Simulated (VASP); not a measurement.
SrHfO3, 5 atoms in the cell. Symmetry: Pm-3m, No. 221, cubic system. Conventional cell: a = 4.157 Å, b = 4.157 Å, c = 4.157 Å, α = 90.00°, β = 90.00°, γ = 90.00°. O (site symmetry 4/mmm) is surrounded by 2 Hf at 2.08 Å. Sr (site symmetry m-3m) has 12 O at 2.94 Å as nearest neighbours. Hf (site symmetry m-3m) has 6 O at 2.08 Å as nearest neighbours. 

| Quantity | Value |
| --- | --- |
| Program | VASP 6.6.1 |
| Task | relaxation of cell and atoms |
| Functional | PBE |
| Potentials or basis | VASP PAW PBE potentials, release 64 (O, Sr_sv, Hf_pv) |
| Cutoff | 600 eV |
| k mesh | 4 × 4 × 4 |
| Occupations | fermi-dirac, width 0.1 eV |
| Spin | no spin polarisation |
| Dipole correction | no |
| Further INCAR settings | ALGO = Fast; EDIFF = 1e-06; IBRION = 2; EDIFFG = -0.01; NSW = 60; ISIF = 3 |

Potentials or basis: VASP PAW PBE potentials, release 64 (O, Sr_sv, Hf_pv).

Launch:

```sh
$ cat potpaw_PBE.64/O/POTCAR potpaw_PBE.64/Sr_sv/POTCAR potpaw_PBE.64/Hf_pv/POTCAR > POTCAR
$ mpirun -np 1 vasp_std > vasp.out
```

Hardware: 1 thread of Intel(R) Xeon(R) 6975P-C (Granite Rapids), on a shared host.

Problem. Estimate the wall time of this run.

Solution. It took 35 s on 1 thread of Intel(R) Xeon(R) 6975P-C (Granite Rapids), on a shared host, peak memory 0.22 GiB. Counts: scf iterations 42, k points 10, ion steps 3.
